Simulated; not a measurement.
Calculated field gradients at the nuclei for YbH₂

The cell is a COD entry, its atoms then relaxed with PBE in this cell.

Space group Pnma (No. 62); a = 5.8750, b = 3.5650, c = 6.7810 Å.

```
site  Wyckoff  site symmetry       x       y       z
  Yb       4c            .m.  0.2418  0.2500  0.1111
  H5       4c            .m.  0.9709  0.2500  0.6777
  H9       4c            .m.  0.3580  0.2500  0.4289
```

One atom of each set is listed.

Method: Kohn–Sham DFT, PBE, plane waves and PAW, scalar-relativistic, 420 eV cutoff, Γ-centred 5×8×4 k-points, Fermi–Dirac smearing 0.02 eV.

V_zz is the principal component of the electric field gradient with the largest magnitude, η = (V_xx − V_yy)/V_zz and C_Q = eQV_zz/h.

¹⁷³Yb: I = 5/2, Q = 2800 mb; H-2: I = 1, Q = 2.858 mb. Nuclear quadrupole moments: year-2017 set (Pyykkö).

```tsv
site	atoms	first shell	V_zz (10²¹ V/m²)	η	C_Q (MHz)
Yb	4	9 H at 2.25–2.61 Å	-5.90	0.72	-400
H5	4	5 Yb at 2.38–2.61 Å	-0.043	0.59	-0.003
H9	4	4 Yb at 2.25–2.27 Å	0.10	0.83	0.007
```

Without spin–orbit coupling the gradients at and beside Yb can be off by some per cent, at some sites by more. With a gap of 0.3 eV on this mesh, small gradients can still move by 0.1 × 10²¹ V/m² or more as the k-mesh gets denser.

The relaxation (5 steps) took 2.1 min of wall time (2.1 min of CPU time) and 0.61 GiB at its peak, on 1 thread of Arm Neoverse V1 (aarch64; 8 cores open to the job, memory cap 2.5 GiB, no GPU), a shared host with a load of 0.5 a core.
